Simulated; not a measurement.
# In2Te3 (R-3m): equation of state

Aim: energy against volume of In2Te3 in PBE, for its equilibrium volume and stiffness.

Everything below comes from runs of the program. Logs are shortened: lines on timing, memory, paths and dates and some standing lists are left out, and cuts for length are marked.

## Step 1: The crystal as given

It takes space group R-3m (No. 166, trigonal). Conventional cell: a = 4.348 Å, b = 4.348 Å, c = 29.367 Å, α = 90.00°, β = 90.00°, γ = 120.00°. Te (site symmetry -3m) is surrounded by 6 In at 3.20 Å. Te (site symmetry 3m) has 3 In at 2.93 Å as nearest neighbours. In (site symmetry 3m) has 6 Te at 2.93 to 3.20 Å as nearest neighbours.

Measurements of this composition are mostly on another form, of space group No. 44.

## Step 2: Single point, PBE, 30.13 Å³/atom (volume scaled by 0.94)

Contents of input.yaml:

```yaml
crystal:
  lattice:
    - [2.1297168004, 1.229592568, 9.5891918612]
    - [-2.1297168004, 1.229592568, 9.5891918612]
    - [0.0, -2.4591851359, 9.5891918612]
  atoms:
    - { symbol: Te, position: [0.0, 0.0, 0.0] }
    - { symbol: Te, position: [0.785514, 0.785514, 0.785514] }
    - { symbol: Te, position: [0.214486, 0.214486, 0.214486] }
    - { symbol: In, position: [0.400708, 0.400708, 0.400708] }
    - { symbol: In, position: [0.599292, 0.599292, 0.599292] }
hamiltonian:
  xc: pbe
  pseudopotentials: { kind: paw }
kpoints:
  mp_grid: { grid: [7, 7, 7] }
scf:
  occupations: { method: fermi_dirac, width: 0.05 }
output:
  forces: true
  stress: true
  eigenvalues: true
```

Potentials or basis: built-in PAW.

The run is started by

```console
> dft run input.yaml --threads 2 --pin off --max-ram 5120MiB --backend cpu --events-out ev --progress --plain --runs-dir out
```

Log:

```text
Warning: RAYON_NUM_THREADS=2 ignored (pool sized by the plan → 2); use --threads N
basis.fft_grid_basis auto: the FFT boxes are laid along the combinations [[1, 0, -1], [0, 1, -1], [0, 0, 1]] of the cell's own vectors, 4.259, 4.259 and 9.900 Å long. The dense box has 30×30×72 points. Along the cell's own vectors, as sized, it would have 72×72×72, 5.76 times as many. Of the 12 symmetry operations that the crystal satisfies within crystal.symmetry.tolerance (time reversal apart; of a slab, those that keep its plane) the dense box along the cell's own vectors carries 12, and the one as laid loses 8 of those. basis.fft_grid_basis: typed keeps the cell's own vectors: state it where this run's energies or levels are differenced outside the engine with another run's, or held beside a run that keeps those vectors.
Engine: dft, aarch64-unknown-linux-gnu
Pseudopotentials: kind: paw
Pseudopotential: Te, paw, valence charge 16, recommended cutoff 420 eV (normal), Te.paw
Pseudopotential: In, paw, valence charge 13, recommended cutoff 420 eV (normal), In.paw
Functional definition: PBE
  parameter kappa = 0.804
  parameter beta = 0.06672455060314922
  exchange = pbe_x(kappa = kappa, mu = beta*pi^2/3)
  correlation = pbe_c(beta = beta)
Crystal: 5 atoms, lattice volume = 150.666 Å³
Basis set: ecut = 420 eV, 2913 PW (Γ), FFT grids on a1−a3, a2−a3, a3, exchange–correlation on 60×60×144 points (8 copies of the dense FFT grid, shifted against one another)
Bands: 45, of which v1, the nominal top of the filled ones, is band 37 counted from 1 (36 counted from 0)
Symmetry: 12 space group operations
Space group: R-3m (ITA 166), of the structure as read, at distance tolerance 5.3e-5 Å
k-points: 44 of 343
Non-local potential: Te, projectors of the file, l = 0: 2, l = 1: 2, l = 2: 2, l = 3: 2
Non-local potential: In, projectors of the file, l = 0: 2, l = 1: 2, l = 2: 2, l = 3: 2
PAW form: soft (Blöchl's): semilocal exchange-correlation on the pseudo side does not see the compensation charge
PAW one-centre angular grid: Te, 590 points (default); XC on 64 Gauss nodes
PAW one-centre angular grid: In, 590 points (default); XC on 64 Gauss nodes
Initial density: superposition of atomic densities (neutral atoms: chi_scale 0, normalization atom), corrected by the library's trained network
Initial wavefunctions: pseudopotential atomic-orbital guess
Functional: x = pbe(κ = 0.804, μ = 0.2195149727645171), c = pbe(β = 0.06672455060314922)
SCF iter   1: F=—  HF=-32136.727666 eV  |F-HF|=—  |Δ(HF+E_count)|=         —  Δρ=1.17e-3  dr2=4.16e-3  ethr=1.77e-3  ⟨swp⟩=7.1  Hψ=8008  notcnv=0  defer=32
preconditioner: auto → LDOS  [metal: Δε(μ)=0.012 eV  Ē_g=13.020 eV  σ=0.050 eV  W_gap=0.06  n_scr=36 (ndim 8)  ℏωp=20.1 eV  f_vac=0.016  D(μ)=1.54/eV (n_scr^D=4)  β→1.0]
SCF iter   2: F=—  HF=-32136.723811 eV  |F-HF|=—  |Δ(HF+E_count)|=   3.86e-3  Δρ=9.05e-4  dr2=1.27e-3  ethr=5.62e-6  ⟨swp⟩=2.0  Hψ=4165  notcnv=0  defer=75
SCF iter   3: F=—  HF=-32136.723306 eV  |F-HF|=—  |Δ(HF+E_count)|=   5.05e-4  Δρ=2.48e-4  dr2=1.61e-4  ethr=1.72e-6  ⟨swp⟩=2.0  Hψ=3302  notcnv=0  defer=75
SCF iter   4: F=—  HF=-32136.723274 eV  |F-HF|=—  |Δ(HF+E_count)|=   3.21e-5  Δρ=8.46e-5  dr2=8.02e-6  ethr=2.18e-7  ⟨swp⟩=2.0  Hψ=3301  notcnv=0  defer=75
SCF iter   5: F=—  HF=-32136.723272 eV  |F-HF|=—  |Δ(HF+E_count)|=   1.97e-6  Δρ=1.84e-5  dr2=4.12e-7  ethr=1.08e-8  ⟨swp⟩=2.5  Hψ=3518  notcnv=0  defer=75
SCF iter   6: F=-32136.723272 eV  HF=-32136.723272 eV  |F-HF|=2.75e-8  |Δ(HF+E_count)|=   1.39e-7  Δρ=4.52e-6  dr2=3.88e-8  ethr=1.35e-10  ⟨swp⟩=11.3  Hψ=10134  notcnv=0
SCF 1 converged in 6 iterations: F = -32136.723272 eV  dr2 = 3.88e-8
SCF converged after 6 iterations
Free energy (F): -32136.723272 eV
Harris-Foulkes:  -32136.723272 eV  (|F-HF|=2.75e-8)
Internal energy: -32136.711280 eV  (E = F + TS)
E sigma→0 (E₀):  -32136.717276 eV
Entropy (-TS):   -0.011992 eV (-2.398 meV/atom)
Fermi energy:    9.144364 eV
--- Per-component energies (eV) ---
  E_band       = -822.787187
  E_kinetic    = 1028.402479
  E_local      = -6039.756770  (includes V_loc(G=0)·N_el)
  E_nonlocal   = -195.194485
  E_hartree    = 3321.916250
  E_xc         = -803.383390
  E_vxc        = -511.040137  (∫ρ·V_xc dr)
  E_paw        = -22298.447038  (= ΣΔE_a)
  E_vpaw       = -1749.036572  (= ΣTr[D̂ρ^β])
  E_aug_tail   = -0.000538  (compensation charges beyond the density's cutoff)
  E_ewald      = -7150.247788
  E_smearing   = -0.011992  (= −TS)
  E_closure    = 0.000000  (closes the sum)
  Σ components = -32136.723272   (vs F -32136.723272, Δ=0.00e0)
--- Forces (eV/Å), atoms counted from 1 ---
  atom   1  Te    -0.00000000     0.00000000     0.00000000
  atom   2  Te    -0.00000000     0.00000000     0.29952640
  atom   3  Te     0.00000000    -0.00000000    -0.29952640
  atom   4  In     0.00000000    -0.00000000    -0.17177469
  atom   5  In    -0.00000000     0.00000000     0.17177469
  max |Σ_I F_I| component: 1.11e-16 eV/Å
--- Stress (GPa, compression-positive) ---
        2.975820       0.000000       0.000000
        0.000000       2.975820      -0.000000
        0.000000      -0.000000       2.637277
  P = ⅓ Tr σ = 2.8630 GPa (28.630 kbar)
--- Band table (eV; the first three rows and the last of 44) ---
  k-point 0: bands = ["-27.3775", "-27.3775", "-27.3723", "-27.3723", "-27.3697", "-27.2872", "-27.2872", "-27.2813", "-27.2808", "-27.2808", "-27.2803", "-27.2785", "-27.2785", "-27.2771", "-27.2771", "-5.4193", "-5.4193", "-5.4094", "-5.4094", "-5.3746", "-5.3725", "-5.3438", "-5.3438", "-5.3372", "-5.3372", "-3.1074", "-2.0761", "-1.9833", "3.9467", "4.8122", "8.2467", "8.2467", "8.3163", "8.3163", "8.7632", "8.7632", "9.1466", "9.5755", "11.5285", "11.5437", "12.3358", "12.3358", "13.1510", "13.8964", "13.8964"]
  k-point 1: bands = ["-27.3775", "-27.3772", "-27.3724", "-27.3723", "-27.3695", "-27.2871", "-27.2871", "-27.2816", "-27.2810", "-27.2806", "-27.2797", "-27.2786", "-27.2783", "-27.2771", "-27.2769", "-5.4507", "-5.4316", "-5.4153", "-5.4054", "-5.3669", "-5.3652", "-5.3458", "-5.3405", "-5.3405", "-5.3340", "-2.9390", "-1.9683", "-1.7938", "3.9210", "4.8317", "6.9613", "7.3097", "7.6522", "7.6988", "8.2913", "8.7073", "9.3612", "10.5288", "10.8562", "12.3994", "12.9919", "13.0263", "13.2504", "13.8730", "14.4877"]
  k-point 2: bands = ["-27.3775", "-27.3766", "-27.3726", "-27.3723", "-27.3691", "-27.2870", "-27.2868", "-27.2827", "-27.2803", "-27.2803", "-27.2792", "-27.2786", "-27.2777", "-27.2770", "-27.2765", "-5.5149", "-5.4773", "-5.4104", "-5.3986", "-5.3641", "-5.3543", "-5.3472", "-5.3366", "-5.3291", "-5.3243", "-2.4720", "-1.6330", "-1.4183", "3.5432", "4.5382", "5.5911", "6.3195", "6.8446", "7.0972", "7.5511", "8.8109", "8.9574", "9.3435", "11.2712", "12.2775", "13.2371", "13.2675", "13.8780", "14.1811", "14.7548"]
  k-point 43: bands = ["-27.3775", "-27.3772", "-27.3724", "-27.3723", "-27.3695", "-27.2871", "-27.2871", "-27.2816", "-27.2810", "-27.2806", "-27.2797", "-27.2786", "-27.2783", "-27.2771", "-27.2769", "-5.4493", "-5.4332", "-5.4151", "-5.4056", "-5.3666", "-5.3654", "-5.3460", "-5.3405", "-5.3403", "-5.3340", "-2.6980", "-2.5784", "-1.3556", "3.3603", "5.5800", "6.8389", "7.3674", "7.7705", "8.0096", "8.0398", "8.4909", "8.9081", "10.4685", "11.3336", "12.1795", "12.7670", "12.9675", "13.6303", "14.1282", "14.3905"]
```

It took 6.6 s on 2 threads of Arm Neoverse V2, shared host; peak memory 0.54 GiB.

Results:

| Quantity | Value |
| --- | --- |
| Free energy | -32136.7233 eV |
| Pressure | 2.9 GPa |
| Largest force | 0.300 eV/Å |
| Band gap on the k mesh | none (metal or under the smearing width) |

## Step 3: Single point, PBE, 30.77 Å³/atom (volume scaled by 0.96)

input.yaml: that of step 2 with these lines changed.

```diff
@@ -2,5 +2,5 @@
   lattice:
-    - [2.1297168004, 1.229592568, 9.5891918612]
-    - [-2.1297168004, 1.229592568, 9.5891918612]
-    - [0.0, -2.4591851359, 9.5891918612]
+    - [2.1447153002, 1.2382519559, 9.6567236063]
+    - [-2.1447153002, 1.2382519559, 9.6567236063]
+    - [0.0, -2.4765039117, 9.6567236063]
   atoms:
```

Potentials or basis: built-in PAW.

The run is started by

```console
> dft run input.yaml --threads 2 --pin off --max-ram 5120MiB --backend cpu --events-out ev --progress --plain --runs-dir out
```

Run time: 6.7 s. Hardware: 2 threads of Arm Neoverse V2, shared host; peak memory 0.55 GiB.

The run converged. Its results:

| Property | Result |
| --- | --- |
| Free energy | -32136.7687 eV |
| Pressure | 1.7 GPa |
| Largest force | 0.176 eV/Å |
| Band gap on the k mesh | none (metal or under the smearing width) |

## Step 4: Single point, PBE, 31.42 Å³/atom (volume scaled by 0.98)

input.yaml: that of step 3 with these lines changed.

```diff
@@ -2,5 +2,5 @@
   lattice:
-    - [2.1447153002, 1.2382519559, 9.6567236063]
-    - [-2.1447153002, 1.2382519559, 9.6567236063]
-    - [0.0, -2.4765039117, 9.6567236063]
+    - [2.1595069076, 1.2467918944, 9.7233238047]
+    - [-2.1595069076, 1.2467918944, 9.7233238047]
+    - [0.0, -2.4935837888, 9.7233238047]
   atoms:
```

The run is started by

```console
> dft run input.yaml --threads 2 --pin off --max-ram 5120MiB --backend cpu --events-out ev --progress --plain --runs-dir out
```

It took 6.7 s on 2 threads of Arm Neoverse V2, shared host; peak memory 0.55 GiB.

It converged, with:

```yaml
Free_energy: -32136.7922 eV
Pressure: 0.7 GPa
Largest_force: 0.064 eV/Å
Band_gap_on_the_k_mesh: none (metal or under the smearing width)
```

(Continued in part 2 of 2.)
